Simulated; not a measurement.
# Ba2N: response to strain, part 2 of 2

Ba2N is deformed so: zz strain of -1 %. What stress and forces result, by LAPW, PAW and all-electron datasets made for the crystal?

DFT LDA; a database cell (COD). «Crystal datasets» are all-electron PAW datasets made for this crystal. Earlier steps stand in the parts before.

## 5. Datasets made for this crystal

input.yaml

```yaml
crystal:
  lattice:
    - [1.9953990947, 1.1520442045, 7.2860733]
    - [-1.9953990947, 1.1520442045, 7.2860733]
    - [0.0, -2.3040884089, 7.2860733]
  atoms:
    - { symbol: Ba, position: [0.2669, 0.2669, 0.2669] }
    - { symbol: Ba, position: [0.7331, 0.7331, 0.7331] }
    - { symbol: "N", position: [0.0, 0.0, 0.0] }
kpoints:
  mp_grid: { grid: [9, 9, 9] }
scf:
  occupations: { method: fermi_dirac, width: 0.02 }
hamiltonian:
  xc: lda
  pseudopotentials: { kind: all_electron, datasets: crystal }
output:
  forces: true
  stress: true
  eigenvalues: true
  efg: { contact_densities: true }
```

On the command line:

```
$ dft run input.yaml --threads 1 --pin off --max-ram 4096MiB --backend cpu --events-out ev --progress --plain --runs-dir out
```

The program printed:

```text
basis.fft_grid_basis auto: the FFT boxes are laid along the combinations [[1, 0, -1], [0, 1, -1], [0, 0, 1]] of the cell's own vectors, 3.991, 3.991 and 7.642 Å long. The dense box has 24×24×45 points. Along the cell's own vectors, as sized, it would have 45×45×45, 3.52 times as many. Of the 12 symmetry operations that the crystal satisfies within crystal.symmetry.tolerance (time reversal apart; of a slab, those that keep its plane) the dense box along the cell's own vectors carries 12, and the one as laid loses 8 of those. basis.fft_grid_basis: typed keeps the cell's own vectors: state it where this run's energies or levels are differenced outside the engine with another run's, or held beside a run that keeps those vectors.
hamiltonian.pseudopotentials.datasets: crystal makes datasets for this crystal and solves the spheres of its atoms anew in each pass: cutoff 260.0 eV, the density's 1040.0 eV; for an error of 0.50 meV an atom under PBE, 1.5 meV for the cell; an energy difference from a run of another recipe may be off by several times the error for the cell, under r2SCAN by more, where some 0.1 meV an atom stays at smaller errors; N in spheres of 1.344 Å, 5 of its electrons in bands; Ba in spheres of 1.376 Å, 10 of its electrons in bands
Ba: output.efg is read without spin–orbit coupling, which moves field gradients at and beside such atoms by some per cent and up to a factor of two; PAW files take it under magnetization.noncollinear and magnetization.spin_orbit
Engine: dft
Pseudopotentials: kind: all_electron
Pseudopotential: Ba, paw, valence charge 10, recommended cutoff 260 eV (normal), Koelling and Harmon's equation, gaussian nucleus
Pseudopotential: N, paw, valence charge 5, recommended cutoff 260 eV (normal), Koelling and Harmon's equation, gaussian nucleus
Functional definition: SPW92
  exchange = slater_x
  correlation = pw_c
Crystal: 3 atoms, lattice volume = 100.495 Å³
Basis set: ecut = 260 eV, 967 PW (Γ), FFT grids on a1−a3, a2−a3, a3
Bands: 17, of which v1, the nominal top of the filled ones, is band 13 counted from 1 (12 counted from 0)
Symmetry: 12 space group operations
Space group: R-3m (ITA 166), of the structure as read, at distance tolerance 4.6e-5 Å
k-points: 85 of 729
Non-local potential: Ba, projectors of the file, l = 0: 2, l = 1: 2, l = 2: 2, l = 3: 2
Non-local potential: N, projectors of the file, l = 0: 2, l = 1: 2
PAW form: soft (Blöchl's): semilocal exchange-correlation on the pseudo side does not see the compensation charge
PAW one-centre angular grid: Ba, 194 points (default); XC on its mesh's 1851 points in the sphere
PAW one-centre angular grid: N, 110 points (default); XC on its mesh's 2055 points in the sphere
Initial density: superposition of atomic densities (neutral atoms: chi_scale 0, normalization atom)
Initial wavefunctions: pseudopotential atomic-orbital guess
Functional: x = slater, c = lda
iter 1 solved again at ethr=1.00e-1 eV; its pass at ethr=1.00e-1 eV (dr2=2.73e1 eV) is discarded
SCF iter   1: F=—  HF=-443892.655332 eV  |F-HF|=—  |Δ(HF+E_count)|=         —  Δρ=1.01e-1  dr2=2.80e1  ethr=1.00e-1  ⟨swp⟩=2.0  Hψ=8221  notcnv=0
preconditioner: auto → Kerker (q_TF=auto, 2.164 Å⁻¹)  [metal: Δε(μ)=0.013 eV  Ē_g=11.802 eV  σ=0.020 eV  W_gap=0.16  n_scr=22 (ndim 8)  ℏωp=16.1 eV  f_vac=0.000  D(μ)=3.75/eV (n_scr^D=30)]
SCF iter   2: F=—  HF=-443888.147556 eV  |F-HF|=—  |Δ(HF+E_count)|=    4.51e0  Δρ=3.62e-2  dr2=5.12e0  ethr=1.00e-1  ⟨swp⟩=3.1  Hψ=3294  notcnv=0  defer=4
SCF iter   3: F=—  HF=-443887.383169 eV  |F-HF|=—  |Δ(HF+E_count)|=   7.64e-1  Δρ=2.14e-2  dr2=3.27e0  ethr=2.05e-2  ⟨swp⟩=3.4  Hψ=3173  notcnv=0  defer=17
iter 4 solved again at ethr=8.64e-4 eV; its pass at ethr=1.31e-2 eV (dr2=2.16e-1 eV) is discarded
SCF iter   4: F=—  HF=-443886.752146 eV  |F-HF|=—  |Δ(HF+E_count)|=   6.31e-1  Δρ=1.28e-2  dr2=2.18e-1  ethr=8.64e-4  ⟨swp⟩=3.8  Hψ=7482  notcnv=0  defer=20
SCF iter   5: F=—  HF=-443886.738097 eV  |F-HF|=—  |Δ(HF+E_count)|=   1.40e-2  Δρ=4.15e-3  dr2=7.71e-2  ethr=8.64e-4  ⟨swp⟩=3.7  Hψ=3413  notcnv=0  defer=5
SCF iter   6: F=—  HF=-443886.727464 eV  |F-HF|=—  |Δ(HF+E_count)|=   1.06e-2  Δρ=2.40e-3  dr2=1.74e-2  ethr=3.09e-4  ⟨swp⟩=3.4  Hψ=3177  notcnv=0  defer=20
SCF iter   7: F=—  HF=-443886.726175 eV  |F-HF|=—  |Δ(HF+E_count)|=   1.29e-3  Δρ=3.05e-4  dr2=1.58e-4  ethr=6.98e-5  ⟨swp⟩=4.5  Hψ=3859  notcnv=0  defer=31
SCF iter   8: F=—  HF=-443886.726305 eV  |F-HF|=—  |Δ(HF+E_count)|=   1.30e-4  Δρ=2.82e-4  dr2=1.85e-4  ethr=6.33e-7  ⟨swp⟩=4.2  Hψ=5148  notcnv=0  defer=12
SCF iter   9: F=—  HF=-443886.726276 eV  |F-HF|=—  |Δ(HF+E_count)|=   2.86e-5  Δρ=1.48e-4  dr2=5.37e-5  ethr=6.33e-7  ⟨swp⟩=2.1  Hψ=2557  notcnv=0  defer=6
SCF iter  10: F=—  HF=-443886.726269 eV  |F-HF|=—  |Δ(HF+E_count)|=   7.05e-6  Δρ=2.77e-5  dr2=9.33e-7  ethr=2.15e-7  ⟨swp⟩=3.1  Hψ=2810  notcnv=0  defer=5
SCF iter  11: F=—  HF=-443886.726270 eV  |F-HF|=—  |Δ(HF+E_count)|=   1.94e-7  Δρ=9.71e-6  dr2=2.51e-7  ethr=3.73e-9  ⟨swp⟩=4.0  Hψ=3754  notcnv=0  defer=3
SCF iter  12: F=—  HF=-443886.726269 eV  |F-HF|=—  |Δ(HF+E_count)|=   3.14e-8  Δρ=4.23e-6  dr2=4.63e-8  ethr=1.01e-9  ⟨swp⟩=2.7  Hψ=2647  notcnv=0  defer=3
SCF iter  13: F=-443886.726281 eV  HF=-443886.726281 eV  |F-HF|=9.31e-9  |Δ(HF+E_count)|=   1.18e-5  Δρ=8.58e-6  dr2=2.27e-8  ethr=1.85e-10  ⟨swp⟩=4.3  Hψ=4742  notcnv=0  defer=3
SCF 1 converged in 13 iterations: F = -443886.726282 eV  dr2 = 2.27e-8
  Residual-converged pass: ⟨swp⟩=4.3  Hψ=3997  notcnv=0  max |occ|·‖R‖ = 6.4e-6 eV (tolerance 6.5e-6 eV)  dr2=2.31e-8  dr2_onsite=6.31e-9  max |Δocc| = 1.1e-9
SCF converged after 13 iterations
Free energy (F): -443886.726282 eV
Harris-Foulkes:  -443886.726282 eV  (|F-HF|=9.31e-9)
Internal energy: -443886.723800 eV  (E = F + TS)
E sigma→0 (E₀):  -443886.725041 eV
Entropy (-TS):   -0.002482 eV (-0.827 meV/atom)
Past the cutoff: the bands carry plane waves up to 1.75 times it, of which those up to 1.5 times it add -0.000095 eV an atom, each by itself; the spheres take 0.000051 eV an atom off the energy for waves past 1.75 times it
By the cutoff:   a pressure is off by up to 0.004 GPa (1.2 times the spheres' own share and the shells' term, over an atom's volume, and 0.004 GPa: a bound that held against runs at twice the plane waves)
Past the cutoffs: a stress includes 0.0004 GPa for waves and charges beyond them, in addition to the slope of what the spheres take
In the spheres:  the bands' charges fall short by 1.4e-6 e at most (sound up to 1e-3)
Fermi energy:    10.319679 eV
--- Per-component energies (eV) ---
  The terms above E_closure are by the made datasets' own strengths, without shells solved beside the bands.
--- Forces (eV/Å), atoms counted from 1 ---
  atom   1  Ba    -0.00000000     0.00000000     0.12815017
  atom   2  Ba    -0.00000000    -0.00000000    -0.12815017
  atom   3  N     -0.00000000     0.00000000     0.00000000
  max |Σ_I F_I| component: 4.63e-18 eV/Å
--- Stress (GPa, compression-positive) ---
       -2.221006       0.000000       0.000000
        0.000000      -2.221006       0.000000
        0.000000       0.000000      -0.340769
  P = ⅓ Tr σ = -1.5943 GPa (-15.943 kbar)
--- PAW observables at the nuclei: V_zz in 10²¹ V/m², potentials from the cell's mean, atoms counted from 1 ---
  atom   1  Ba V_zz =    -5.155102   η = 0.0000   by run symmetry: allowed
            electrostatic potential = -9617.992237 V   contact ρ = 2057108.333012 e/Å³
  atom   2  Ba V_zz =    -5.155102   η = 0.0000   by run symmetry: allowed
            electrostatic potential = -9617.992237 V   contact ρ = 2057108.333012 e/Å³
  atom   3  N  V_zz =    +0.190663   η = 0.0000   by run symmetry: allowed
            electrostatic potential = -514.577936 V   contact ρ = 1394.072039 e/Å³
--- Band table (eV; the first three rows and the last of 85) ---
  k-point 0: bands = ["-17.8103", "-17.6033", "-4.3019", "-2.5174", "-2.5174", "-2.4103", "-2.3754", "-2.3754", "-0.6289", "7.3762", "8.1726", "8.1726", "8.8033", "12.1019", "12.2511"]
  k-point 1: bands = ["-17.7905", "-17.5947", "-4.2802", "-2.7191", "-2.5723", "-2.5386", "-2.3841", "-2.3830", "-0.5408", "7.5878", "7.9537", "8.2402", "9.2804", "11.7407", "12.2650"]
  k-point 2: bands = ["-17.7381", "-17.5743", "-4.2659", "-3.1136", "-2.7973", "-2.6907", "-2.4194", "-2.4051", "-0.4559", "7.7648", "8.2370", "8.3883", "9.8208", "11.1636", "12.1316"]
  k-point 84: bands = ["-17.7852", "-17.6003", "-4.2275", "-2.7487", "-2.5708", "-2.5373", "-2.4606", "-2.3847", "-0.4969", "7.5094", "8.1413", "8.2436", "9.6358", "11.1103", "11.7043"]
```

Run time: 25 s. Hardware: 1 thread of Intel Xeon Platinum 8488C (Sapphire Rapids), shared host; peak memory 0.8 GiB.

This run gives: pressure -1.59 GPa; no gap; largest force 0.128 eV/Å; Vzz Ba1 -5.16 (η = 0.00), N3 0.19 (η = 0.00) (10²¹ V/m²).

## 6. Stress and forces compared

Stress (GPa, compression positive):

| method | xx | yy | zz | yz | xz | xy |
| --- | --- | --- | --- | --- | --- | --- |
| LAPW | -2.22 | -2.22 | -0.34 | 0.00 | 0.00 | 0.00 |
| PAW | -2.22 | -2.22 | -0.35 | 0.00 | 0.00 | 0.00 |
| crystal datasets | -2.22 | -2.22 | -0.34 | 0.00 | 0.00 | 0.00 |

Forces (eV/Å):

| atom | LAPW x | LAPW y | LAPW z | PAW x | PAW y | PAW z | crystal datasets x | crystal datasets y | crystal datasets z |
| --- | --- | --- | --- | --- | --- | --- | --- | --- | --- |
| Ba1 | 0.000 | 0.000 | 0.128 | 0.000 | 0.000 | 0.129 | 0.000 | 0.000 | 0.128 |
| Ba2 | 0.000 | 0.000 | -0.128 | 0.000 | 0.000 | -0.129 | 0.000 | 0.000 | -0.128 |
| N3 | 0.000 | 0.000 | 0.000 | 0.000 | 0.000 | 0.000 | 0.000 | 0.000 | 0.000 |

| method | pressure (GPa) | largest force (eV/Å) | Vzz Ba1 (10²¹ V/m²) | Vzz N3 (10²¹ V/m²) | SCF cycles, all passes |
| --- | --- | --- | --- | --- | --- |
| LAPW | -1.59 | 0.128 | – | – | 11 |
| PAW | -1.60 | 0.129 | -5.09 | 0.19 | 7 |
| crystal datasets | -1.59 | 0.128 | -5.16 | 0.19 | 13 |

## 7. Outcome

The summary covers parts 1 to 2.

```
                                 quantity                                              value
                                 pressure  LAPW -1.59, PAW -1.60, crystal datasets -1.59 GPa
largest shear or deviatoric stress (LAPW)                                           1.25 GPa
```

What this shows: The largest part of the stress beyond the pressure is 1.25 GPa in size, in the zz component; the atoms are carried along and not relaxed. No run of the undeformed cell stands beside it, so the pressure holds what the given cell had before the change. PAW: stress within 0.01 GPa of LAPW, forces within 1 meV/Å. Crystal datasets: stress within 0.01 GPa of LAPW, forces within 1 meV/Å. Spin-orbit coupling is left out, though the cell holds Ba; in elements this heavy it can shift bands and gaps by tenths of an eV.
